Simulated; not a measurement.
**NiTe2 (Melonite): the effect of target pressure**

The system is NiTe2 (Melonite).

```
CELL_PARAMETERS angstrom
3.86100 0.00000 0.00000
-1.93050 3.34372 0.00000
0.00000 0.00000 5.29700
ATOMIC_POSITIONS crystal
Te 0.66667 0.33333 0.75000
Te 0.33333 0.66667 0.25000
Ni 0.00000 0.00000 0.00000
```

Alike in all runs:

| Item | Value |
| --- | --- |
| Program | unnamed code |
| Task | relaxation of cell and atoms |
| Functional | PBEsol |
| Potentials or basis | all-electron LAPW, scalar-relativistic |
| Basis error allowed | 0.002 eV/atom |
| k mesh | 8 × 8 × 5 |
| Occupations | fermi-dirac, width 0.05 eV |
| Spin | collinear spin, ferromagnetic start |
| Starting moments | [0.0, 0.0, 1.0] μB |

Each run relaxes the cell or the atoms first.

```csv
target pressure,relaxed volume (Å³/atom)
0 GPa,21.77
5 GPa,?
10 GPa,19.59
20 GPa,18.29
30 GPa,17.36
```

**Question.** What does the run with target pressure 5 GPa give?

**Answer.** Relaxed volume 20.49 Å³/atom.

Worked out: In Murnaghan's law V^(-B') rises as a straight line in P. The other rows fit best with B' = 4.9, V0 = 21.77 Å³/atom and B0 = 72 GPa, which gives 20.52 Å³/atom at 5 GPa, against the run's 20.49.

Caveats: the starting moments weren't kept; the volume moved by over 15 % (some runs).

Cost: 5 timed runs behind this (PBEsol cell relaxation; inputs of 3 atoms) needed 29 to 34 s of wall time each (median 31 s), on 4 threads of AMD EPYC 9R45 (Zen 5). Launch command: `dft run input.yaml --threads 4 --pin off --max-ram 12288MiB --backend cpu --events-out ev --progress --plain --runs-dir out`. The hosts were shared, so the times are rough. The program was a development build.
